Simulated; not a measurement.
VIr, space group P4/mmm, a fixed-spin-moment curve

Program: the DFT code, driven from Python.

Run as a notebook:

**Cell 1**
```python
import dft as az
```

**Cell 2**
```python
xtal = (
    az.Lattice.from_parameters(2.769737, 2.769737, 3.651, alpha=90, beta=90, gamma=90)
    .space_group(123, hermann_mauguin="P4/mmm")
    .atom("V", (0.5, 0.5, 0.5))
    .atom("Ir", (0.0, 0.0, 0.0))
)
```

**Cell 3**
```python
len(xtal.resolved().sites)
```
Output:
```text
2
```

**Cell 4**
```python
job = xtal.calculation()
job = job.functional("pbesol")
job = job.pseudopotentials("paw")
job = job.basis(510)
job = job.kpoints(10, 10, 8)
job = job.occupations(az.OccupationsMethod.FERMI_DIRAC, width=0.1)
# a hard lock holds the total moment, with one Fermi level a spin
rows = []
for total in [0.0, 0.4, 0.9, 1.3, 1.8]:
    summary = job.spin("collinear", total=total, lock="hard").run(threads=1).report
    up, down = summary["spin_fermi_energies_ev"]
    rows.append((total, summary["free_energy_ev"], up - down, summary["absolute_magnetization_mub"]))
reference = rows[0][1]
rows = [(m, 1000 * (e - reference), split, size) for m, e, split, size in rows]
print("     total muB    F - F(0) meV  EF up - down eV    absolute muB")
for row in rows:
    print(f"{str(row[0]):>14s}  {row[1]:14.2f}  {row[2]:15.4f}  {row[3]:14.3f}")
best = min(rows, key=lambda row: row[1])
print(f"lowest at {best[0]} muB per cell, {best[1]:.1f} meV against the first point")
```
Output:
```text
RunWarning: this spin-polarised run has no starting moment large enough to seed its density, and nothing else in its deck makes the two spin channels differ, so an SCF from that start keeps the magnetisation at zero until it first converges, unless a state found ahead of a linear-response series gives it moments [...]
     total muB    F - F(0) meV  EF up - down eV    absolute muB
           0.0            0.00           0.0000           0.000
           0.4           15.04           0.1475           0.400
           0.9           71.64           0.3143           0.900
           1.3          156.56           0.5451           1.300
           1.8          327.29           0.8164           1.800
lowest at 0.0 muB per cell, 0.0 meV against the first point
```

The lowest point lies at 0 μB a cell, the first of the scan; at 1.8 μB the energy is 327 meV above the lowest.

What to keep in mind:
- For a metal this k-point mesh is coarse: on a finer one energies can move by several to tens of meV an atom and pressures by half a GPa or more, differences at one mesh by less.
- Spin-orbit coupling, which matters for elements this heavy, is left out.
- The structure is a deposited one; some such entries were measured under pressure or heat, so a shift against it needn't be the functional's error alone.
- Warnings are shown shortened and without file and line.
- Only points where the Fermi levels of the two spins meet (minima, maxima and zero moment) are free solutions; a shallow minimum can lie between the points.
- Finished in 52 s on 1 thread of Arm Neoverse V2, with other jobs on the host, peak memory 0.5 GiB.
